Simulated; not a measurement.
Te$_{2}$W: what symmetry allows forces and stress to be

```xyz
3
Lattice="3.5225 0.0000 0.0000 -1.7612 3.0505 0.0000 0.0000 0.0000 16.1533" Properties=species:S:1:pos:R:3 pbc="T T T"
Te    0.0000    2.0337   14.4185
Te    0.0000    2.0337    1.7348
W     0.0000    0.0000    0.0000
```

Theory: DFT PBEsol, scalar-relativistic, plane waves, PAW.

Plane waves to 420 eV, a k mesh through Γ of 9×9×2 on the computed 3-atom cell and Gaussian smearing (0.02 eV); no spin polarisation.

This distorted cell has space group P-6m2, with 12 operations.

Task: Without a calculation: in which directions can each atom feel a force?

Result: A force must be left unchanged by every operation that keeps its atom in place, so it lies in the space that those operations leave fixed. Atoms that the group maps onto each other feel forces of one size.
```json
{"atom": "Te1", "site symmetry": "3m.", "operations at the site": "6", "equivalent to atom": "1", "allowed force (Cartesian)": "along (0.00, 0.00, 1.00)"}
{"atom": "Te2", "site symmetry": "3m.", "operations at the site": "6", "equivalent to atom": "1", "allowed force (Cartesian)": "along (0.00, 0.00, 1.00)"}
{"atom": "W3", "site symmetry": "-6m2", "operations at the site": "12", "equivalent to atom": "3", "allowed force (Cartesian)": "none"}
```

That leaves 1 independent force component of 9. A relaxation in this cell that keeps the symmetry moves the atoms in these directions alone.

Task: And the stress tensor?

Result: It must be invariant under the point group, which leaves 2 independent components: yz, xz, xy vanish; xx = yy.

Task: Do the computed values obey this?

Result: Yes. Forces (eV/Å):
```
Te1  0.000  0.000 -1.062
Te2  0.000  0.000  1.062
W3   0.000  0.000  0.000
```

Stress (GPa, compression positive, xx yy zz yz xz xy): 0.86 0.86 3.40 0.00 0.00 0.00. The program imposes the same operations on density, forces and stress, so this confirms the analysis and is no independent test of the calculation.

Spin–orbit coupling is left out, which can shift energies with elements as heavy as these. The cell holds layers, and where no dispersion correction was added their binding is poorly described.

This form isn't the usual stable structure of the compound.

Run time: the PBEsol single point behind this (3 atoms in its input) took 13 s of wall time on one thread (processor not recorded). Command: `dft run input.yaml --threads 1 --pin off --max-ram 1331MiB --backend cpu --events-out ev --progress --plain --runs-dir out`. The program was a development build.
